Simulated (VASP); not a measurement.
# SnS (Pnma) in VASP: notebook, part 2 of 2

VASP 6.6.1. The steps go on from the part before.

## 4. Band structure, PBE, spin-orbit coupling, no magnetisation

Contents of INCAR:

```
  PREC = Accurate
  ENCUT = 520
  EDIFF = 1E-6
  ISMEAR = 0
  SIGMA = 0.03
  LREAL = F
  LASPH = T
  NELM = 80
  ALGO = Fast
  ISIF = 2
  LWAVE = F
  LCHARG = F
  MAGMOM = 0 0 0 0 0 0 0 0 0 0 0 0 0 0 0 0 0 0 0 0 0 0 0 0
  LORBIT = 11
  LSORBIT = T
  GGA_COMPAT = F
  GGA = PE
  KPAR = 2
```

Contents of KPOINTS:

```
regular mesh
0
Gamma
  2 6 6
```

Contents of POSCAR:

```
SnS                                     
1.0
   11.1022381053      0.0000000000      0.0000000000
    0.0000000000      3.9856084138     -0.0000000000
    0.0000000000      0.0000000000      4.2298611247
  Sn              S             
     4     4
Direct
     0.1185162781974909    0.2500000000000000    0.1099914101621251
     0.3814837218025092    0.7500000000000000    0.6099914101621250
     0.6185162781974910    0.2500000000000000    0.3900085898378749
     0.8814837218025090    0.7500000000000000    0.8900085898378750
     0.8532534565978834    0.2500000000000000    0.4743738979948287
     0.6467465434021166    0.7500000000000000    0.9743738979948288
     0.3532534565978835    0.2500000000000000    0.0256261020051713
     0.1467465434021167    0.7500000000000000    0.5256261020051712
```

KPOINTS_OPT is that of step 3.

Potentials or basis: VASP PAW PBE potentials, release 64 (Sn_d, S).

The run is started by

```bash
$ cat potpaw_PBE.64/Sn_d/POTCAR potpaw_PBE.64/S/POTCAR > POTCAR
$ mpirun -np 2 vasp_ncl > vasp.out
```

OUTCAR:

```text
PREC = Accurate
   ENCUT = 520
   EDIFF = 1E-6
   ISMEAR = 0
   LREAL = F
   LASPH = T
   NELM = 80
   ISIF = 2
   LORBIT = 11
   LSORBIT = T
   GGA = PE

 ion  position               nearest neighbor table
   1  0.119  0.250  0.110-   7 2.63   8 2.68   8 2.68   8 3.19   8 3.19   4 3.43   4 3.43
   2  0.381  0.750  0.610-   8 2.63   7 2.68   7 2.68   7 3.19   7 3.19   3 3.43   3 3.43
   3  0.619  0.250  0.390-   5 2.63   6 2.68   6 2.68   6 3.19   6 3.19   2 3.43   2 3.43
   4  0.881  0.750  0.890-   6 2.63   5 2.68   5 2.68   5 3.19   5 3.19   1 3.43   1 3.43
   5  0.853  0.250  0.474-   3 2.63   4 2.68   4 2.68   4 3.19   4 3.19
   6  0.647  0.750  0.974-   4 2.63   3 2.68   3 2.68   3 3.19   3 3.19
   7  0.353  0.250  0.026-   1 2.63   2 2.68   2 2.68   2 3.19   2 3.19
   8  0.147  0.750  0.526-   2 2.63   1 2.68   1 2.68   1 3.19   1 3.19

  LATTYP: Found a simple orthorhombic cell.
 ALAT       =     3.9856084138
 B/A-ratio  =     1.0612836700
 C/A-ratio  =     2.7855817613

  Lattice vectors:

 A1 = (   0.0000000000,   3.9856084138,   0.0000000000)
 A2 = (   0.0000000000,   0.0000000000,   4.2298611247)
 A3 = (  11.1022381053,   0.0000000000,   0.0000000000)

Analysis of symmetry for initial positions (statically):
=====================================================================
 Subroutine PRICEL returns:
 Original cell was already a primitive cell.

 Routine SETGRP: Setting up the symmetry group for a
 simple orthorhombic supercell.

 Subroutine GETGRP returns: Found  8 space group operations
 (whereof  2 operations were pure point group operations)
 out of a pool of  8 trial point group operations.

The static configuration has the point symmetry S_2 .
 The point group associated with its full space group is D_2h.

Analysis of symmetry for dynamics (positions and initial velocities):
=====================================================================
 Subroutine PRICEL returns:
 Original cell was already a primitive cell.

 Routine SETGRP: Setting up the symmetry group for a
 simple orthorhombic supercell.

 Subroutine GETGRP returns: Found  8 space group operations
 (whereof  2 operations were pure point group operations)
 out of a pool of  8 trial point group operations.

The dynamic configuration has the point symmetry S_2 .
 The point group associated with its full space group is D_2h.

Analysis of structural, dynamic, and magnetic symmetry:
=====================================================================
 Subroutine PRICEL returns:
 Original cell was already a primitive cell.

 Routine SETGRP: Setting up the symmetry group for a
 simple orthorhombic supercell.

 Subroutine GETGRP returns: Found  8 space group operations
 (whereof  2 operations were pure point group operations)
 out of a pool of  8 trial point group operations.

The overall configuration has the point symmetry S_2 .
[... 2455 lines left out ...]
 [bands above 92 left out]

------------------------ aborting loop because EDIFF is reached ----------------------------------------

  FORCE on cell =-STRESS in cart. coord.  units (eV):
  Direction    XX          YY          ZZ          XY          YZ          ZX
  --------------------------------------------------------------------------------------
  -------------------------------------------------------------------------------------
  Total        3.8662709      3.7659873      3.7590523      0.0000000      0.0000000      0.0000000
  in kB       33.0957012     32.2372628     32.1778989      0.0000000      0.0000000      0.0000000
  external PRESSURE =      32.5036210 kB  Pullay stress =       0.0000000 kB

 VOLUME and BASIS-vectors are now :
 -----------------------------------------------------------------------------
  energy-cutoff  :      520.00
  volume of cell :      187.17
      direct lattice vectors                 reciprocal lattice vectors
    11.102238105  0.000000000  0.000000000     0.090071929  0.000000000  0.000000000
     0.000000000  3.985608414  0.000000000     0.000000000  0.250902722  0.000000000
     0.000000000  0.000000000  4.229861125     0.000000000  0.000000000  0.236414381

 POSITION                                       TOTAL-FORCE (eV/Angst)
 -----------------------------------------------------------------------------------
      1.31580      0.99640      0.46525        -0.041315      0.000000     -0.027055
      4.23532      2.98921      2.58018         0.041315      0.000000     -0.027055
      6.86691      0.99640      1.64968        -0.041315      0.000000      0.027055
      9.78644      2.98921      3.76461         0.041315     -0.000000      0.027055
      9.47302      0.99640      2.00654         0.012253     -0.000000     -0.009439
      7.18033      2.98921      4.12147        -0.012253      0.000000     -0.009439
      3.92190      0.99640      0.10839         0.012253     -0.000000      0.009439
      1.62922      2.98921      2.22333        -0.012253      0.000000      0.009439
 -----------------------------------------------------------------------------------
    total drift:                                0.000000     -0.000000     -0.000000

  FREE ENERGIE OF THE ION-ELECTRON SYSTEM (eV)
  ---------------------------------------------------
  free  energy   TOTEN  =       -35.4540120151 eV

  energy  without entropy=      -35.4540120151  energy(sigma->0) =      -35.45401202

 Spin-Orbit-Coupling matrix elements

 Ion:    1  E_soc:     -0.0830019
 l=   1
     0.0000000    -0.0073858    -0.0077930
    -0.0073858     0.0000000    -0.0080495
    -0.0077930    -0.0080495     0.0000000
 l=   2
     0.0000000    -0.0012158     0.0000000    -0.0012239    -0.0048708
    -0.0012158     0.0000000    -0.0036436    -0.0012191    -0.0012284
     0.0000000    -0.0036436     0.0000000    -0.0036603     0.0000000
    -0.0012239    -0.0012191    -0.0036603     0.0000000    -0.0012108
    -0.0048708    -0.0012284     0.0000000    -0.0012108     0.0000000
 l=   3
     0.0000000     0.0000000     0.0000000     0.0000000     0.0000000     0.0000000     0.0000000
     0.0000000     0.0000000     0.0000000     0.0000000     0.0000000     0.0000000     0.0000000
     0.0000000     0.0000000     0.0000000     0.0000000     0.0000000     0.0000000     0.0000000
     0.0000000     0.0000000     0.0000000     0.0000000     0.0000000     0.0000000     0.0000000
[... 129 lines left out ...]
 l=   2
     0.0000000     0.0000000     0.0000000     0.0000000     0.0000000
     0.0000000     0.0000000     0.0000000     0.0000000     0.0000000
     0.0000000     0.0000000     0.0000000     0.0000000     0.0000000
     0.0000000     0.0000000     0.0000000     0.0000000     0.0000000
     0.0000000     0.0000000     0.0000000     0.0000000     0.0000000
 l=   3
     0.0000000     0.0000000     0.0000000     0.0000000     0.0000000     0.0000000     0.0000000
     0.0000000     0.0000000     0.0000000     0.0000000     0.0000000     0.0000000     0.0000000
     0.0000000     0.0000000     0.0000000     0.0000000     0.0000000     0.0000000     0.0000000
     0.0000000     0.0000000     0.0000000     0.0000000     0.0000000     0.0000000     0.0000000
     0.0000000     0.0000000     0.0000000     0.0000000     0.0000000     0.0000000     0.0000000
     0.0000000     0.0000000     0.0000000     0.0000000     0.0000000     0.0000000     0.0000000
     0.0000000     0.0000000     0.0000000     0.0000000     0.0000000     0.0000000     0.0000000

 total charge

# of ion       s       p       d       tot
------------------------------------------
    1        1.346   0.747  10.012  12.105
    2        1.346   0.747  10.012  12.105
    3        1.346   0.747  10.012  12.105
    4        1.346   0.747  10.012  12.105
    5        1.354   2.348   0.000   3.702
    6        1.354   2.348   0.000   3.702
    7        1.354   2.348   0.000   3.702
    8        1.354   2.348   0.000   3.702
--------------------------------------------------
tot         10.800  12.380  40.049  63.230

 magnetization (x)

# of ion       s       p       d       tot
------------------------------------------
    1        0.000   0.000   0.000   0.000
    2        0.000   0.000   0.000   0.000
    3        0.000   0.000   0.000   0.000
    4        0.000   0.000   0.000   0.000
    5        0.000   0.000   0.000   0.000
    6        0.000   0.000   0.000   0.000
    7        0.000   0.000   0.000   0.000
    8        0.000   0.000   0.000   0.000
--------------------------------------------------
tot          0.000   0.000   0.000   0.000

 magnetization (y)

# of ion       s       p       d       tot
------------------------------------------
    1        0.000   0.000   0.000   0.000
    2       -0.000  -0.000  -0.000  -0.000
    3       -0.000  -0.000  -0.000  -0.000
    4        0.000   0.000   0.000   0.000
    5       -0.000   0.000   0.000   0.000
    6        0.000  -0.000   0.000  -0.000
    7        0.000  -0.000   0.000  -0.000
    8       -0.000   0.000   0.000   0.000
--------------------------------------------------
tot          0.000   0.000   0.000   0.000

 magnetization (z)

# of ion       s       p       d       tot
------------------------------------------
    1        0.000   0.000   0.000   0.000
    2        0.000   0.000   0.000   0.000
    3        0.000   0.000   0.000   0.000
    4        0.000   0.000   0.000   0.000
    5        0.000   0.000   0.000   0.000
    6        0.000   0.000   0.000   0.000
    7        0.000   0.000   0.000   0.000
    8        0.000   0.000   0.000   0.000
--------------------------------------------------
tot          0.000   0.000   0.000   0.000
```

Wall time 30 min (2 MPI ranks of AMD EPYC 9R45 (Zen 5), shared host); peak memory 1.4 GiB.

What came out:

```
Free energy                                           : -35.4540 eV
Pressure                                              : 3.3 GPa
Largest force                                         : 0.049 eV/Å
Valence electrons inside the program's atomic spheres : Sn 12.11; S 3.70
```

Forces on the atoms (eV/Å):
```
Sn  -0.041  0.000 -0.027
Sn   0.041  0.000 -0.027
Sn  -0.041  0.000  0.027
Sn   0.041  0.000  0.027
S    0.012  0.000 -0.009
S   -0.012  0.000 -0.009
S    0.012  0.000  0.009
S   -0.012  0.000  0.009
```

Stress tensor (GPa, compression positive):
```
3.31 0.00 0.00
0.00 3.22 0.00
0.00 0.00 3.22
```

## 5. Band structure, TB-mBJ

POSCAR is that of step 4.

Contents of INCAR.step1:

```
  PREC = Accurate
  ENCUT = 520
  EDIFF = 1E-5
  ISMEAR = 0
  SIGMA = 0.03
  LREAL = F
  LASPH = T
  NELM = 80
  ALGO = Normal
  ISIF = 2
  LWAVE = T
  LCHARG = F
  KPAR = 2
  GGA = PE
```

Contents of INCAR.step2:

```
  PREC = Accurate
  ENCUT = 520
  EDIFF = 1E-6
  ISMEAR = 0
  SIGMA = 0.03
  LREAL = F
  LASPH = T
  NELM = 80
  ALGO = Normal
  ISIF = 2
  LWAVE = F
  LCHARG = F
  METAGGA = MBJ
  KPAR = 2
  ISTART = 1
```

Contents of KPOINTS:

```
regular mesh
0
Gamma
  4 8 6
```

KPOINTS_OPT is that of step 4.

The run is started by

```bash
$ cat potpaw_PBE.64/Sn_d/POTCAR potpaw_PBE.64/S/POTCAR > POTCAR
$ cp INCAR.step1 INCAR
$ mpirun -np 2 vasp_std > vasp.out
$ cp INCAR.step2 INCAR
$ mpirun -np 2 vasp_std > vasp.out
```

It took 20 min on 2 MPI ranks of AMD EPYC 9R45 (Zen 5), shared host; peak memory 0.78 GiB.

It converged, with:

| Item | Value |
| --- | --- |
| Band gap on the k mesh | 1.06 eV, indirect (least direct gap 1.54 eV) |
| Band gap along the path | 0.94 eV, indirect (least direct gap 1.18 eV) |

Levels at the corners of the path, in eV from the valence-band top:
```tsv
point	band 37	band 38	band 39	band 40	band 41	band 42	band 43	band 44
Γ	-2.49	-1.50	-1.14	-0.96	0.96	3.31	3.34	3.37
X	-1.13	-1.13	-1.00	-1.00	1.38	1.38	1.88	1.88
X	-1.13	-1.13	-1.00	-1.00	1.38	1.38	1.88	1.88
S	-2.80	-2.80	-1.87	-1.87	2.87	2.87	3.04	3.04
S	-2.80	-2.80	-1.87	-1.87	2.87	2.87	3.04	3.04
Y	-1.10	-1.10	-0.13	-0.13	1.66	1.66	1.99	1.99
Y	-1.10	-1.10	-0.13	-0.13	1.66	1.66	1.99	1.99
Γ	-2.49	-1.50	-1.14	-0.96	0.96	3.31	3.34	3.37
Γ	-2.49	-1.50	-1.14	-0.96	0.96	3.31	3.34	3.37
Z	-2.71	-2.71	-1.01	-1.01	2.78	2.78	3.08	3.08
Z	-2.71	-2.71	-1.01	-1.01	2.78	2.78	3.08	3.08
U	-1.15	-1.15	-1.15	-1.15	1.77	1.77	1.77	1.77
U	-1.15	-1.15	-1.15	-1.15	1.77	1.77	1.77	1.77
R	-2.08	-2.08	-2.08	-2.08	2.73	2.73	2.73	2.73
R	-2.08	-2.08	-2.08	-2.08	2.73	2.73	2.73	2.73
T	-0.98	-0.98	-0.10	-0.10	1.56	1.56	2.03	2.03
T	-0.98	-0.98	-0.10	-0.10	1.56	1.56	2.03	2.03
Z	-2.71	-2.71	-1.01	-1.01	2.78	2.78	3.08	3.08
Y	-1.10	-1.10	-0.13	-0.13	1.66	1.66	1.99	1.99
T	-0.98	-0.98	-0.10	-0.10	1.56	1.56	2.03	2.03
U	-1.15	-1.15	-1.15	-1.15	1.77	1.77	1.77	1.77
X	-1.13	-1.13	-1.00	-1.00	1.38	1.38	1.88	1.88
S	-2.80	-2.80	-1.87	-1.87	2.87	2.87	3.04	3.04
R	-2.08	-2.08	-2.08	-2.08	2.73	2.73	2.73	2.73
```

Caveat: the PAW data sets were made with another functional, which shifts forces and pressure a little; spin-orbit coupling is left out, which moves the levels of the heavy elements; the mesh misses the band edges, which the band path finds closer together.

## 6. Overview

| level | potentials or basis | spin | k mesh | further INCAR settings | gap on the mesh (eV) | pressure (GPa) | largest force (eV/Å) |
| --- | --- | --- | --- | --- | --- | --- | --- |
| PBE | VASP PAW PBE potentials, release 64 (Sn_d, S) | off | 4 × 8 × 6 | ALGO = Fast; EDIFF = 1e-06 | 0.77 | 3.2 | 0.07 |
| LDA | VASP PAW LDA potentials, release 64 (Sn_d, S) | off | 4 × 8 × 6 | ALGO = Fast; EDIFF = 1e-06 | 0.73 | -1.7 | 0.09 |
| PBE | VASP PAW PBE potentials, release 64 (Sn_d, S) | SOC, no magnetisation | 2 × 6 × 6 | ALGO = Fast; EDIFF = 1e-06 | - | 3.3 | 0.05 |
| TB-mBJ | VASP PAW PBE potentials, release 64 (Sn_d, S) | off | 4 × 8 × 6 | ALGO = Normal; EDIFF = 1e-06 | 1.06 | - | - |

Alike in all rows: task band structure; cell as given; cutoff (eV) 520; smearing gaussian 0.03 eV.

Caveats: spin-orbit coupling is left out, which moves the levels of the heavy elements (some runs); the mesh misses the band edges, which the band path finds closer together (some runs); the PAW data sets were made with another functional, which shifts forces and pressure a little (some runs).

Total energies depend on the potentials used, so only differences within one code and one set of settings carry meaning.

## 7. Against experiment

Step 2. A measured gap of SnS is 1.16 eV (indirect; 20 K; “Linear dichroism of the optical properties of SnS and SnSe van der Waals crystals”, 2024, arxiv:2409.17412); the calculated 0.64 eV misses it by -0.52 eV. 2 values of this kind are on record (1.09 to 1.16 eV); this one was drawn at random. Spin-orbit coupling on Sn is left out. The value is that of PBE, without temperature or zero-point motion. Semilocal functionals fall short of measured gaps as a rule.

Step 3. A measured gap of SnS is 1.16 eV (indirect; 20 K; “Linear dichroism of the optical properties of SnS and SnSe van der Waals crystals”, 2024, arxiv:2409.17412); the calculated 0.61 eV misses it by -0.55 eV. 2 values of this kind are on record (1.09 to 1.16 eV); this one was drawn at random. Spin-orbit coupling on Sn is left out. The value is that of LDA, without temperature or zero-point motion. Semilocal functionals fall short of measured gaps as a rule.

Step 5. Against the measured gap of SnS, 1.16 eV (indirect; 20 K; “Linear dichroism of the optical properties of SnS and SnSe van der Waals crystals”, 2024, arxiv:2409.17412), the calculated 0.94 eV is off by -0.22 eV. 2 values of this kind are on record (1.09 to 1.16 eV); this one was drawn at random. Spin-orbit coupling on Sn is left out. The value is that of TB-mBJ, without temperature or zero-point motion.
